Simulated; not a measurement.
# EuS (Fm-3m): settings compared

The runs below take EuS through phonons, elastic constants, band structure, with LDA, r2SCAN0, HF.

Everything below comes from runs of the program. Logs are shortened: lines on timing, memory, paths and dates and some standing lists are left out, and cuts for length are marked.

**What was measured.**

From “Crystal-field mediated electronic transitions of EuS up to 35 GPa”, 2022, pmc:8786971, for a powder of EuS at 300 K: band gap 1.72 eV (optical).

The runs below are set against these values where they give the same quantity.

**1. Starting point**

The structure is cubic, space group Fm-3m (No. 225). Conventional cell: a = 5.957 Å, b = 5.957 Å, c = 5.957 Å, α = 90.00°, β = 90.00°, γ = 90.00°. Eu (site symmetry m-3m) is surrounded by 6 S at 2.98 Å. S (site symmetry m-3m) is surrounded by 6 Eu at 2.98 Å.

**2. Phonons, LDA, collinear spin, ferromagnetic start**

input.yaml reads:

```yaml
crystal:
  lattice:
    - [0.0, 2.9785, 2.9785]
    - [2.9785, 0.0, 2.9785]
    - [2.9785, 2.9785, 0.0]
  atoms:
    - { symbol: Eu, position: [0.0, 0.0, 0.0], spin: 7.0 }
    - { symbol: S, position: [0.5, 0.5, 0.5] }
hamiltonian:
  xc: lda
  pseudopotentials: { kind: paw }
magnetization:
  spin_polarized: true
kpoints:
  mp_grid: { grid: [6, 6, 6] }
scf:
  occupations: { method: fermi_dirac, width: 0.05 }
phonons:
  method: dfpt
  qmesh: [2, 2, 2]
  temperatures: { t_max: 1000, t_step: 100 }
  qpath:
    path:
      - [[0.0, 0.0, 0.0], [0.5, 0.0, 0.5], [0.5, 0.25, 0.75], [0.375, 0.375, 0.75], [0.0, 0.0, 0.0], [0.5, 0.5, 0.5], [0.625, 0.25, 0.625], [0.5, 0.25, 0.75], [0.5, 0.5, 0.5], [0.375, 0.375, 0.75]]
      - [[0.625, 0.25, 0.625], [0.5, 0.0, 0.5]]
    npoints: 8
```

Potentials or basis: built-in PAW.

Run with:

```sh
dft run input.yaml --threads 2 --pin off --max-ram 5632MiB --backend cpu --events-out ev --progress --plain --runs-dir out
```

The log of the run:

```text
Warning: RAYON_NUM_THREADS=2 ignored (pool sized by the plan → 2); use --threads N
Engine: dft, aarch64-unknown-linux-gnu
Pseudopotentials: kind: paw
Pseudopotential: Eu, paw, valence charge 17, recommended cutoff 420 eV (normal), Eu.paw
Pseudopotential: S, paw, valence charge 6, recommended cutoff 420 eV (normal), S.paw
Functional definition: SPW92
  exchange = slater_x
  correlation = pw_c
Crystal: 2 atoms, lattice volume = 52.847 Å³
Basis set: ecut = 420 eV, 1037 PW (Γ), exchange–correlation on 60×60×60 points (8 copies of the dense FFT grid, shifted against one another)
Bands: 19, of which v1, the nominal top of the filled ones, is band 12 counted from 1 (11 counted from 0)
Symmetry: 48 space group operations
Space group: Fm-3m (ITA 225), of the structure as read, at distance tolerance 3.8e-5 Å
Magnetic group: BNS 225.116 (UNI 1618), of the structure as read, at distance tolerance 3.8e-5 Å
k-points: 16 of 216
Non-local potential: Eu, projectors of the file, l = 0: 3, l = 1: 2, l = 2: 2, l = 3: 3
Non-local potential: S, projectors of the file, l = 0: 2, l = 1: 2, l = 2: 2
PAW form: soft (Blöchl's): semilocal exchange-correlation on the pseudo side does not see the compensation charge
PAW frozen core: Eu, regenerated for the run's functional, and the local potential with it (the file was generated under x = pbe(κ = 0.804, μ = 0.2195149727645171), c = pbe(β = 0.06672455060314922))
PAW frozen core: S, regenerated for the run's functional, and the local potential with it (the file was generated under x = pbe(κ = 0.804, μ = 0.2195149727645171), c = pbe(β = 0.06672455060314922))
PAW one-centre angular grid: Eu, 590 points (default); XC on 64 Gauss nodes
PAW one-centre angular grid: S, 110 points (default); XC on 64 Gauss nodes
Initial density: superposition of atomic densities (chi_scale 0.1, normalization cell)
Starting moments: Σ|m| = 7 μB on 1 of 2 sites
Initial wavefunctions: pseudopotential atomic-orbital guess
Functional: x = slater, c = lda
SCF 1 converged in 10 iterations: F = -9439.607987 eV  dr2 = 1.88e-8
a single point of the input's cell can leave the moments in the input for a lower state (scf.lower_state_search): this run first made a single point of its cell. This run's own SCFs start from the density of the state that the single point found, with the moments in the input. The single point stayed on the moments in the input.
Initial density: read from a saved state, or passed on in memory by an earlier SCF of this step, an earlier step, the calling program or the single point that the run made first
Stability of the state it starts from, as read at its close in the collinear treatment: not read negative (Ritz values of 1 − χ₀K, real part plus size of imaginary part, from 0.59 to 0.64, by its mixing steps under the symmetry group of the SCF that read it); its run was given moments
Starting moments: Σ|m| = 7 μB on 1 of 2 sites; this step starts from the density that it was given
iter 1 solved again at ethr=1.13e-8 eV; its pass at ethr=3.10e-3 eV (dr2=2.61e-6 eV) is discarded
SCF iter   1: F=—  HF=-9439.607987 eV  |F-HF|=—  |Δ(HF+E_count)|=         —  Δρ=2.72e-6 (↑2.72e-6 ↓1.31e-6)  dr2=4.63e-9  dr2_m=7.58e-10  M=6.962 μB ∫|m|=7.072 μB  β_m=0.65  ethr=1.13e-8  ⟨swp⟩=3.9  Hψ=5224  notcnv=0
preconditioner: auto → none  [insulator: Δε(μ)=0.129 eV  Ē_g=11.407 eV  σ=0.050 eV  W_gap=0.57  n_scr=14 (ndim 8)  ℏωp=23.4 eV  f_vac=0.000  D(μ)=1.06/eV (n_scr^D=8)  ε∞_Penn≈5.2]
SCF iter   2: F=—  HF=-9439.607987 eV  |F-HF|=—  |Δ(HF+E_count)|=  4.18e-10  Δρ=1.22e-6 (↑1.22e-6 ↓5.65e-7)  dr2=1.30e-9  dr2_m=1.04e-10  M=6.962 μB ∫|m|=7.072 μB  β_m=0.40  ethr=2.01e-11  ⟨swp⟩=2.4  Hψ=1011  notcnv=0
SCF iter   3: F=—  HF=-9439.607987 eV  |F-HF|=—  |Δ(HF+E_count)|=  3.69e-10  Δρ=8.51e-7 (↑8.51e-7 ↓3.83e-7)  dr2=4.02e-10  dr2_m=8.89e-11  M=6.962 μB ∫|m|=7.072 μB  β_m=0.45  ethr=5.65e-12  ⟨swp⟩=2.0  Hψ=935  notcnv=0
SCF iter   4: F=—  HF=-9439.607987 eV  |F-HF|=—  |Δ(HF+E_count)|=  2.55e-10  Δρ=2.49e-7 (↑2.49e-7 ↓2.00e-7)  dr2=5.62e-11  dr2_m=8.12e-12  M=6.962 μB ∫|m|=7.072 μB  β_m=0.41  ethr=1.75e-12  ⟨swp⟩=2.1  Hψ=881  notcnv=0
SCF iter   5: F=—  HF=-9439.607987 eV  |F-HF|=—  |Δ(HF+E_count)|=  4.37e-11  Δρ=4.92e-8 (↑4.39e-8 ↓4.92e-8)  dr2=2.22e-12  dr2_m=4.29e-13  M=6.962 μB ∫|m|=7.072 μB  β_m=0.61  ethr=1.00e-12  ⟨swp⟩=1.0  Hψ=609  notcnv=0
SCF iter   6: F=—  HF=-9439.607987 eV  |F-HF|=—  |Δ(HF+E_count)|=  3.64e-12  Δρ=7.11e-8 (↑7.11e-8 ↓1.12e-8)  dr2=1.81e-12  dr2_m=6.88e-13  M=6.962 μB ∫|m|=7.072 μB  β_m=0.80  ethr=1.00e-12  ⟨swp⟩=1.0  Hψ=608  notcnv=0
SCF iter   7: F=—  HF=-9439.607987 eV  |F-HF|=—  |Δ(HF+E_count)|=  7.28e-12  Δρ=1.50e-7 (↑1.50e-7 ↓7.63e-9)  dr2=1.08e-11  dr2_m=2.65e-12  M=6.962 μB ∫|m|=7.072 μB  β_m=0.90  ethr=1.00e-12  ⟨swp⟩=1.0  Hψ=608  notcnv=0
SCF iter   8: F=-9439.607987 eV  HF=-9439.607987 eV  |F-HF|=3.64e-12  |Δ(HF+E_count)|=    0.00e0  Δρ=1.52e-8 (↑1.52e-8 ↓1.54e-9)  dr2=8.75e-14  dr2_m=3.01e-14  M=6.962 μB ∫|m|=7.072 μB  ethr=1.00e-12  ⟨swp⟩=4.2  Hψ=2272  notcnv=0
SCF 2 converged in 8 iterations: F = -9439.607987 eV  dr2 = 8.75e-14
iter 1 solved again at ethr=7.37e-8 eV; its pass at ethr=3.10e-3 eV (dr2=1.69e-5 eV) is discarded
SCF iter   1: F=—  HF=-9439.607987 eV  |F-HF|=—  |Δ(HF+E_count)|=         —  Δρ=2.44e-7 (↑2.44e-7 ↓1.18e-7)  dr2=1.16e-10  dr2_m=3.11e-12  M=6.962 μB ∫|m|=7.072 μB  β_m=0.30  ethr=7.37e-8  ⟨swp⟩=3.1  Hψ=4860  notcnv=0
eigensolver tolerance schedule: the retry pair's looser diagonalisation over-reported the residual by 146610.40 of it (diagonalisation noise at an unbounded share of the residual, at the tolerance the schedule requests for it); recorded, not acted on — ethr = c·dr2/N_el stays at c = 1.0e-1
SCF iter   2: F=—  HF=-9439.607987 eV  |F-HF|=—  |Δ(HF+E_count)|=   2.54e-7  Δρ=7.61e-7 (↑7.61e-7 ↓1.14e-7)  dr2=4.09e-10  dr2_m=6.03e-11  M=6.962 μB ∫|m|=7.072 μB  β_m=0.30  ethr=1.00e-12  ⟨swp⟩=4.0  Hψ=1547  notcnv=0
SCF iter   3: F=—  HF=-9439.607987 eV  |F-HF|=—  |Δ(HF+E_count)|=  6.91e-11  Δρ=1.57e-7 (↑1.57e-7 ↓6.01e-8)  dr2=3.79e-11  dr2_m=1.86e-12  M=6.962 μB ∫|m|=7.072 μB  β_m=0.30  ethr=1.00e-12  ⟨swp⟩=1.7  Hψ=738  notcnv=0
SCF iter   4: F=—  HF=-9439.607987 eV  |F-HF|=—  |Δ(HF+E_count)|=  5.46e-12  Δρ=8.24e-8 (↑8.24e-8 ↓3.45e-8)  dr2=1.17e-11  dr2_m=4.32e-13  M=6.962 μB ∫|m|=7.072 μB  β_m=0.39  ethr=1.00e-12  ⟨swp⟩=1.0  Hψ=608  notcnv=0
SCF iter   5: F=-9439.607987 eV  HF=-9439.607987 eV  |F-HF|=1.82e-12  |Δ(HF+E_count)|=  1.82e-12  Δρ=4.19e-8 (↑4.19e-8 ↓1.82e-8)  dr2=3.07e-12  dr2_m=1.02e-13  M=6.962 μB ∫|m|=7.072 μB  ethr=1.00e-12  ⟨swp⟩=3.0  Hψ=1145  notcnv=0
SCF 3 converged in 5 iterations: F = -9439.607987 eV  dr2 = 3.07e-12
phonons: the bands overlap, so this run is a metal and interpolates without the dipole-dipole term. If the crystal is really an insulator or semiconductor, its LO-TO splitting is missing
NSCF: frozen V_eff on 16 k-points
NSCF: frozen V_eff on 30 k-points
DFPT response loops at q = (0, 0, 0) (fractional): preconditioner auto → Kerker (q_TF=auto, 2.375 Å⁻¹) (partly filled bands, converged f_vac=0.000); β = 1.00, the filter's whole step (`scf.mixing.beta` (0.30) is not read by the response loops under this deck's `scf.mixing.preconditioner`; to damp them name `kerker` or `kerker_dos`, under which they read `scf.mixing.beta`, and type it under 1.00, their step now; both keys bind the ground state too); Anderson in place of MSR1
NSCF: frozen V_eff on 136 k-points
DFPT response loops at q = (0, 0, -0.5) (fractional): preconditioner auto → Kerker (q_TF=auto, 2.375 Å⁻¹) (partly filled bands, converged f_vac=0.000); β = 1.00, the filter's whole step (`scf.mixing.beta` (0.30) is not read by the response loops under this deck's `scf.mixing.preconditioner`; to damp them name `kerker` or `kerker_dos`, under which they read `scf.mixing.beta`, and type it under 1.00, their step now; both keys bind the ground state too); Broyden in place of MSR1
NSCF: frozen V_eff on 92 k-points
DFPT response loops at q = (0, -0.5, -0.5) (fractional): preconditioner auto → Kerker (q_TF=auto, 2.375 Å⁻¹) (partly filled bands, converged f_vac=0.000); β = 1.00, the filter's whole step (`scf.mixing.beta` (0.30) is not read by the response loops under this deck's `scf.mixing.preconditioner`; to damp them name `kerker` or `kerker_dos`, under which they read `scf.mixing.beta`, and type it under 1.00, their step now; both keys bind the ground state too); Anderson in place of MSR1
SCF converged after 8 iterations
Magnetization: 6.9624 μB (14.9812 up, 8.0188 down)
Absolute magnetization: 7.0721 μB (∫|ρ↑−ρ↓|, with the PAW one-centre terms)
Spin contamination: 0.0092 ħ² per cell (⟨S²⟩ above its minimum at these occupations)
Per-site moments (μB) at R_I (Å): [(6.741148134232206, 1.22863125), (-0.046997137605940584, 1.22863125)]
Free energy (F): -9439.607987 eV
Harris-Foulkes:  -9439.607987 eV  (|F-HF|=3.64e-12)
Internal energy: -9439.595972 eV  (E = F + TS)
E sigma→0 (E₀):  -9439.601979 eV
Entropy (-TS):   -0.012015 eV (-6.007 meV/atom)
Fermi energy:    9.971327 eV
--- Per-component energies (eV) ---
  E_band       = -14.979577
  E_kinetic    = 459.870379
  E_local      = -2157.289458  (includes V_loc(G=0)·N_el)
  E_nonlocal   = 506.379914
  E_hartree    = 849.271331
  E_xc         = -273.111142
  E_vxc        = -291.730582  (∫ρ·V_xc dr)
  E_paw        = -6756.360401  (= ΣΔE_a)
  E_vpaw       = -230.752511  (= ΣTr[D̂ρ^β])
  E_aug_tail   = 0.000001  (compensation charges beyond the density's cutoff)
  E_ewald      = -2069.644683
  E_core_change = 1.288086  (= ΣΔE_core)
  E_smearing   = -0.012015  (= −TS)
  E_closure    = 0.000000  (closes the sum)
  Σ components = -9439.607987   (vs F -9439.607987, Δ=0.00e0)
--- Band table (eV; the first three rows and the last of 32) ---
  k-point 0 ↑: bands = ["-31.3896", "-10.0932", "-10.0932", "-10.0932", "-3.3589", "7.3001", "7.3001", "7.3001", "9.5482", "9.7091", "9.7091", "9.7091", "10.0299", "10.0299", "10.0299", "10.7630", "11.0427", "11.0427", "11.0427"]
  k-point 1 ↑: bands = ["-31.3862", "-10.1821", "-10.0996", "-10.0996", "-3.1524", "6.4108", "6.9635", "6.9635", "9.5353", "9.6609", "9.6609", "9.7103", "9.7908", "9.8278", "9.8278", "11.1739", "11.5401", "11.5401", "12.1316"]
  k-point 2 ↑: bands = ["-31.3797", "-10.3499", "-10.1124", "-10.1124", "-2.7263", "5.1700", "6.4243", "6.4243", "9.5270", "9.5995", "9.5995", "9.6918", "9.6918", "9.7018", "9.7125", "11.8439", "12.6969", "12.6969", "13.7372"]
  k-point 15 ↓: bands = ["-28.4665", "-8.1602", "-8.0617", "-8.0555", "-2.7944", "6.3389", "6.4010", "6.7391", "10.9362", "13.2247", "13.9005", "13.9932", "14.0094", "14.0399", "14.1711", "14.3517", "14.3704", "14.6492", "15.0648"]
--- Phonons (Γ-DFPT): 2 representative perturbations + reference (Σ response iterations 11) ---
  ASR residual: 4.653e-5 → 0.000e0 eV/Å²; symmetrization residual: 8.820e-11 eV/Å²
  ASR residual per site (eV/Å²): 4.65e-5 3.36e-6
  Γ frequencies (cm⁻¹): 0.00 0.00 0.00 163.92 163.92 163.92
--- Phonons (arbitrary-q DFPT): 3 irreducible q on the 2×2×2 mesh ---
  q = [0.0000, 0.0000, 0.0000] (star 1, of the zone-centre solve; hermiticity 6.74e-11, symmetrization 5.32e-12): -0.00 0.00 0.00 163.92 163.92 163.92
  q = [0.0000, 0.0000, -0.5000] (star 4, 2 solved perturbations on 68 of 216 k-point pairs; hermiticity 5.82e-14, symmetrization 2.42e-12): 70.85 70.85 116.17 178.35 178.35 215.91
  q = [0.0000, -0.5000, -0.5000] (star 3, 4 solved perturbations in 76 linear systems a pass and spin channel, the states on 46 of 216 k-point pairs; hermiticity 2.32e-11, symmetrization 1.01e-12): 73.04 73.04 91.32 172.12 172.12 195.18
  sum rule: each row above includes the acoustic sum rule's correction from the zone centre's row sums; it moved no ω² by more than (0.29 cm⁻¹)²
  mesh force constants: q→R imaginary residual 1.96e-17; ASR residual 4.653e-5 → 0.000e0 eV/Å²; symmetrization residual 3.553e-15 eV/Å²
  interpolated dispersion: 82 rows × 6 modes
  density of states and harmonic sums: on the 18×18×18 q-mesh, interpolated from the force constants of a 2×2×2 supercell (no non-analytic term)
  largest difference from the sums on the solved wave vectors: F 8.56e-2 eV, S 1.18e-4 and C_V 3.23e-5 eV/K
  zero-point energy: 0.048672 eV/cell   skipped modes (ω ≤ 0): 3   left out of the sums: 8.57e-5 of the cell's modes: C_V's classical limit lies that fraction below 3 k_B per atom; for a crystal, a wire or a layer, F and S can be off by more, and a phonons.interpolated_qmesh denser along its periods is the remedy for the sampling
```

Wall time 32 s (2 threads of Arm Neoverse V1, shared host); peak memory 0.87 GiB.

What came out:

```yaml
Free_energy: -9439.6080 eV
Band_gap_on_the_k_mesh: none (metal or under the smearing width)
Net_moment: 6.96 μB per cell
Absolute_moment: 7.07 μB per cell
Site_moments: Eu +6.74; S -0.05 μB
Highest_phonon_frequency: 216 cm⁻¹
```

Phonon frequencies in cm⁻¹ (negative: imaginary):
```csv
q point,frequencies
"(0.000, 0.000, 0.000)",0 0 0 164 164 164
"(0.000, 0.000, -0.500)",71 71 116 178 178 216
"(0.000, -0.500, -0.500)",73 73 91 172 172 195
```

Caveat: spin-orbit coupling is left out, which moves the levels of the heavy elements; the q mesh is small, so phonon branches between its points and thermal values are rough; a cell with one magnetic atom can't hold antiferromagnetic order, which such compounds often take; without U or exact exchange the f levels are misplaced, which can close gaps and shift moments and volumes; the PAW data sets come from PBE, with cores solved anew for the run's functional, which leaves a small shift of forces and pressure. The state reached can hang on the start; a lower one may exist.

(Continued in part 2 of 2.)
